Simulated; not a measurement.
# Te₂Mo: a faulty run and its cure

Someone meant to compute Te₂Mo with r2SCAN, plane waves and PAW and wrote this input.

```yaml
crystal:
  lattice:
    - [6.3616090156, 0.0, 0.0]
    - [0.0, 3.48040306, 0.0]
    - [-0.0857412231, 0.0, 36.1758904685]
  atoms:
    - { symbol: Te, position: [0.07915213, 0.75, 0.44347268] }
    - { symbol: Te, position: [0.92084787, 0.25, 0.55652732] }
    - { symbol: Te, position: [0.5707489, 0.25, 0.45929642] }
    - { symbol: Te, position: [0.4292511, 0.75, 0.54070358] }
    - { symbol: Mo, position: [0.81865244, 0.75, 0.50253463] }
    - { symbol: Mo, position: [0.18134756, 0.25, 0.49746537] }
basis:
  ecutwfc: 500
kpoints:
  mp_grid: { grid: [6, 10, 1] }
hamiltonian:
  xc: pbe96
scf:
  occupations: { method: gaussian, width: 0.1 }
output:
  forces: true
  stress: true
  eigenvalues: true
```

Command:

```bash
dft run input.yaml --threads 1 --pin off --max-ram 2560MiB --backend cpu --events-out ev --progress --plain --runs-dir out
```

From the log:

```text
Error: YAML parse error: error: line 18 column 7: hamiltonian.xc: unknown variant `pbe96`, expected one of `lda`, `lda-pw`, `pw92`, `pbe`, `pbesol`, `rpbe`, `revpbe`, `blyp`, `pbe0`, `revpbe0`, `b3lyp`, `b3lyp5`, `hse06`, `wpbeh`, `hiss`, `lc_wpbe`, `cam_b3lyp`, `hf`, `r2scan`, `r2scanh`, `r2scan0`, `r2scan50`
  --> <input>:18:7
   |
16 |   mp_grid: { grid: [6, 10, 1] }
17 | hamiltonian:
18 |   xc: pbe96
   |       ^ hamiltonian.xc: unknown variant `pbe96`, expected one of `lda`, `lda-pw`, `pw92`, `pbe`, `pbesol`, `rpbe`, `revpbe`, `blyp`, `pbe0`, `revpbe0`, `b3lyp`, `b3lyp5`, `hse06`, `wpbeh`, `hiss`, `lc_wpbe`, `cam_b3lyp`, `hf`, `r2scan`, `r2scanh`, `r2scan0`, `r2scan50`
19 | scf:
20 |   occupations: { method: gaussian, width: 0.1 }
   |
```

Task: Which fault does the input hold?
A. A Hubbard U on a species that isn't in the cell
B. A cutoff meant in rydberg typed as eV
C. A functional's name that the program doesn't know
D. An atom left out of the cell, with fixed occupations
E. An unconverged density accepted at the iteration limit

Result: C. The name isn't in the program's list. The cure is a listed name.

The change to the input:

```diff
 hamiltonian:
-  xc: pbe96
+  xc: r2scan
```

The mended run converges, with a pressure of -0.01 GPa, a largest force of 0.084 eV/Å, no gap.

The mended run took 2.7 min on 1 thread of Intel(R) Xeon(R) Platinum 8488C (Sapphire Rapids), with other jobs on the host, peak memory 2.2 GiB.